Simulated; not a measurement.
## Strain response of CsCdCl3

The calculation used an electronic-structure code, DFT r2SCAN, scalar-relativistic, plane waves, PAW. (500 eV cutoff, 6×6×6 k-mesh, Gaussian smearing of 0.02 eV, no spin polarisation)

Reference structure (relaxed):

```xyz
5
Lattice="5.2573 0.0000 0.0000 0.0000 5.2573 0.0000 0.0000 0.0000 5.2573" Properties=species:S:1:pos:R:3 pbc="T T T"
Cs    0.0000    0.0000    0.0000
Cd    2.6287    2.6287    2.6287
Cl    0.0000    2.6287    2.6287
Cl    2.6287    0.0000    2.6287
Cl    2.6287    2.6287    0.0000
```

Deformation: c alone is stretched, the rest of the cell is held and the atoms relax, all within the symmetry that the strain leaves. Energies are extrapolated to zero smearing. Gaps are generalised Kohn–Sham gaps over the whole zone.

Spin-orbit coupling is left out, which matters for the bands and energies of heavy elements.

| strain (%) | ΔE (meV/atom) | a (Å) | b (Å) | c (Å) | gap (eV) |
| --- | --- | --- | --- | --- | --- |
| -6.0 | 26.0 | 5.257 | 5.257 | 4.942 | 2.47 |
| -4.0 | 10.7 | 5.257 | 5.257 | 5.047 | 2.48 |
| -2.0 | 2.5 | 5.257 | 5.257 | 5.152 | 2.48 |
| +0.0 | 0.0 | 5.257 | 5.257 | 5.257 | 2.48 |
| +2.0 | 2.1 | 5.257 | 5.257 | 5.362 | 2.41 |
| +4.0 | 7.9 | 5.257 | 5.257 | 5.468 | 2.35 |
| +6.0 | 16.6 | 5.257 | 5.257 | 5.573 | 2.30 |

(1) What stiffness (1/V) d²E/dε² at zero strain does a cubic fit over all points give?

(2) How fast does the gap move with strain on either side?

Results:

(1) A cubic fit gives (1/V) d²E/dε² = 65 GPa at zero strain (the elastic constant along c at held a and b).

(2) 0 meV per percent on the compressed side and -35 meV per percent on the stretched side; it is indirect at -2.0 %, indirect at zero and indirect at +2.0 %.

Symmetry holds off the tilts and polar distortions that many cubic perovskites undergo.

Timing: 14 of the runs behind this (inputs of 5 atoms) took 14 to 64 s of wall time each (median 33 s), on one thread of Arm Neoverse V1. Launch command: `dft run input.yaml --threads 1 --pin off --max-ram 2560MiB --backend cpu --events-out ev --progress --plain --runs-dir out`. The hosts were shared, and the program was a development build.
